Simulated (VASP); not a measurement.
Input of a VASP 6.6.1 run:

The input INCAR:

```
PREC     = Accurate       # precision mode
ENCUT    = 600            # plane-wave cutoff, eV
EDIFF    = 1E-7           # SCF threshold, eV
ISMEAR   = -1             # smearing method
SIGMA    = 0.05           # smearing width, eV
LREAL    = F              # projectors in reciprocal space
LASPH    = T              # aspherical terms in the spheres
NELM     = 100            # most SCF steps
ALGO     = Fast           # electronic algorithm
ISIF     = 3              # what is computed and relaxed
LWAVE    = F              # write WAVECAR
LCHARG   = F              # write CHGCAR
GGA      = PS             # functional
IVDW     = 11             # dispersion correction
IBRION   = 2              # ionic algorithm
NSW      = 40             # ionic steps
EDIFFG   = -0.01          # ionic threshold
```

Contents of KPOINTS:

```
regular mesh
0
Gamma
  6 6 6
```

File POSCAR:

```
Cu2O
1.0
    4.2600000000      0.0000000000      0.0000000000
    0.0000000000      4.2600000000      0.0000000000
    0.0000000000      0.0000000000      4.2600000000
Cu O
4 2
Direct
    0.7500000000      0.2500000000      0.7500000000
    0.7500000000      0.7500000000      0.2500000000
    0.2500000000      0.7500000000      0.7500000000
    0.2500000000      0.2500000000      0.2500000000
    0.5000000000      0.5000000000      0.5000000000
    0.0000000000      0.0000000000      0.0000000000
```

Potentials or basis: VASP PAW PBE potentials, release 64 (Cu, O).

Run with:

```bash
$ cat potpaw_PBE.64/Cu/POTCAR potpaw_PBE.64/O/POTCAR > POTCAR
$ mpirun -np 1 vasp_std > vasp.out
```

Q: Predict the dispersion energy per atom.

A: -0.206 eV.

Q: Predict the band gap on the k mesh.

A: 0.60 eV, direct.

Q: What does it give for the relaxed cell?

A: a = 4.205 Å, b = 4.205 Å, c = 4.205 Å, α = 90.00°, β = 90.00°, γ = 90.00°.

Q: Estimate the space group after relaxing (to 0.05 Å).

A: Pn-3m (No. 224).

Step by step:
```
step  energy change (eV)  largest force (eV/Å)  pressure (GPa)  volume (Å³)
   1              0.0000                0.0000           -4.71        77.31
   2             -0.0366                0.0000            2.30        73.14
   3             -0.0452                0.0000            0.01        74.36
```

Caveat: the PAW data sets were made with another functional, which shifts forces and pressure a little. A hybrid or GW would open this gap; PBEsol tends to underestimate it.

Cost: the PBEsol+D3 cell relaxation behind this (6 atoms in its input) needed 2 min of wall time on one MPI rank of Intel Xeon Platinum 8488C (Sapphire Rapids). The host was shared with other jobs.
